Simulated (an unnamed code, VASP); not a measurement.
# Two plane-wave programs on ZrB

```
CELL_PARAMETERS angstrom
0.00000 2.45568 2.45568
2.45568 0.00000 2.45568
2.45568 2.45568 0.00000
ATOMIC_POSITIONS crystal
Zr 0.00000 0.00000 0.00000
B 0.50000 0.50000 0.50000
```

Alike in both runs: functional r2SCAN; k mesh 12 × 12 × 12; occupations fermi-dirac, width 0.05 eV; no spin polarisation.

The unnamed code relaxed the structure, and its values are those at the end. VASP's run is a single point on that final structure, the one shown.

|  | VASP | unnamed code |
| --- | --- | --- |
| version | VASP 6.6.1 | unnamed code |
| potentials or method | VASP PAW PBE potentials, release 64 (Zr_sv, B) | PAW with the unnamed code's default frozen-core files, scalar-relativistic |
| plane-wave cutoff (eV) | 520 | 500 |
| valence electrons in the cell | 15 | 15 |

The unnamed code gave:

| Quantity | Value |
| --- | --- |
| pressure (GPa) | 0.0 |

Problem. What did VASP give for the same quantities?

Solution. Pressure (GPa): 0.1.

The unnamed code warned: «gradients_without_spin_orbit».

Caveats: the PAW data sets were made with another functional, which shifts forces and pressure a little (VASP).

Time and hardware:

|  | unnamed code | VASP |
| --- | --- | --- |
| wall time | 21 s | not given |
| run on | 1 thread | 1 core |
| processor | Arm Neoverse V2 | Intel Xeon Platinum 8488C (Sapphire Rapids) |
| launch command | `dft run input.yaml --threads 1 --pin off --max-ram 2048MiB --backend cpu --events-out ev --progress --plain --runs-dir out` | `mpirun -np 1 vasp_std > vasp.out` |

Each run was timed once on a host shared with other jobs, which can slow it. The unnamed code's time covers its whole relaxation, of 6 steps. The unnamed code was a development build.
